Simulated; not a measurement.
# Charge transition levels of the C on the P site in InP, term by term

All numbers below come from DFT LDA, scalar-relativistic, plane waves, PAW. Run with 420 eV cutoff, 2×2×2 k-mesh, shifted by half a step, Gaussian smearing of 0.01 eV, collinear spin in charge 0 alone.

Host crystal, relaxed:

```
In P
1.0
     0.00000    2.91402    2.91402
     2.91402    0.00000    2.91402
     2.91402    2.91402    0.00000
In P
1 1
Direct
  0.00000 0.00000 0.00000
  0.75000 0.75000 0.75000
```

The C on the P site was set at (0.750, 0.750, 0.750) of the host cell, in a supercell of 32 sites (792 Å³), relaxed at fixed cell in each charge q, from a start with the atoms near it displaced at random. The host's Kohn–Sham gap is 0.57 eV and its static dielectric constant 14.3 (mean). For each charge: the supercell's free energy over the neutral one with q electrons exchanged at the valence band top, F(q) − F(0) + qE_v; the image-charge term; and the term that aligns the potential far from the defect with the host's.

```tsv
q	F(q) − F(0) + qE_v (eV)	image charge (eV)	alignment (eV)
0	0.000	0.000	0.000
-1	-0.620	0.157	0.108
```

Add the terms and find the levels between neighbouring charges, ε(q/q′) = [A(q′) − A(q)]/(q − q′), with and without the two corrections.

A(q): 0.000 eV for 0, -0.355 eV for -1.
| level | corrected (eV over E_v) | uncorrected (eV) |
| --- | --- | --- |
| (0/-1) | -0.35 | -0.62 |

As a check, a point charge in a simple cubic cell of this volume has q²αe²/(2εL) = 0.154 q² eV (e² = 14.40 eV Å, α = 2.837, L = 9.25 Å); the shape of the real cell can change it somewhat. The term grows as q², so it pushes donor levels down and acceptor levels up. The program doubts the alignment for q = -1, so levels beside it are uncertain by about that term.

Which of these charges is lowest with the Fermi level at the valence band top, at mid-gap and at the conduction band bottom?

The line A(q) + qE_F that lies lowest gives the charge: -1 at E_F = 0.00 eV, -1 at E_F = 0.29 eV, -1 at E_F = 0.57 eV. (0/-1) falls outside this Kohn–Sham gap, so the change of charge isn't reached within it; the real gap is usually wider and may hold a localised level, while a level that comes from a carrier in the host's bands only marks the band edge and moves with it. In charge 0 the cell has partly filled levels, from a carrier spread over the host's bands, a defect level that the small cell broadens into a band, or a degenerate defect level, so the levels beside it are doubtful. In charge 0 the extra carrier may sit in the host's bands, sampled away from their edge; a term of -0.35 eV would put the level beside it at that edge (it also undoes corrections that don't apply to a spread carrier) and isn't included above. Charges beyond those computed could lie lower near the band edges.

Cost: 3 runs of about 25 core-minutes in all, on Intel Xeon Processor @ 2.70GHz (shared hosts).